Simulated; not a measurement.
**Could PIr$_{2}$ exist in this structure?**

Plane-wave DFT with scalar-relativistic PAW potentials. The crystal relaxes under PBE to Fm-3m with a = 5.586 Å, 14.52 Å³/atom. No spin polarisation.

```cif
data_structure
_symmetry_space_group_name_H-M 'Fm-3m'
_symmetry_Int_Tables_number 225
_cell_length_a 5.5859
_cell_length_b 5.5859
_cell_length_c 5.5859
_cell_angle_alpha 90.000
_cell_angle_beta 90.000
_cell_angle_gamma 90.000
_cell_volume 174.29
loop_
_atom_site_label
_atom_site_type_symbol
_atom_site_symmetry_multiplicity
_atom_site_Wyckoff_symbol
_atom_site_fract_x
_atom_site_fract_y
_atom_site_fract_z
_atom_site_occupancy
P1 P 4 a 0.00000 0.00000 0.00000 1
Ir1 Ir 8 c 0.25000 0.75000 0.75000 1
```

**Question.** Test it against the elements, against displacements at the zone centre and against strain.

**Answer.**
- Energy over the elements: -0.400 eV/atom (PBE, standard states in the same functional, gases uncorrected)
- Optical modes at Γ: all 6 real, 184 to 329 cm⁻¹ (PBEsol, no gap at this level, so no LO-TO term)
- Least eigenvalue of the elastic tensor: 53 GPa (PBEsol, smearing 0.15 eV on a cell relaxed with it; where the run has no gap this value hangs on mesh and smearing)

It passes all three tests. So it is a local minimum against everything tried and bound against the elements. Modes at other wave vectors, other structures and decomposition into other compounds weren't tested here. The modes and the tensor belong to cells relaxed at their own level (14.12 Å³/atom for the tensor), not to the cell shown.

Spin-orbit coupling is left out, which matters for the bands of heavy elements.

Time and hardware: 7 timed runs behind this took 2.6 s to 2.5 min of wall time each (median 8.1 s), on 1 to 4 threads of Arm Neoverse V2 (where recorded). For example: PBE cell relaxation (3 atoms), 9.8 s on 2 threads; PBEsol phonon run, 65 s on one thread; PBEsol elastic-constant run (3 atoms), 2.5 min on one thread. The times give a sense of scale, and aren't a controlled comparison. Some hosts were shared, and the program was a development build.
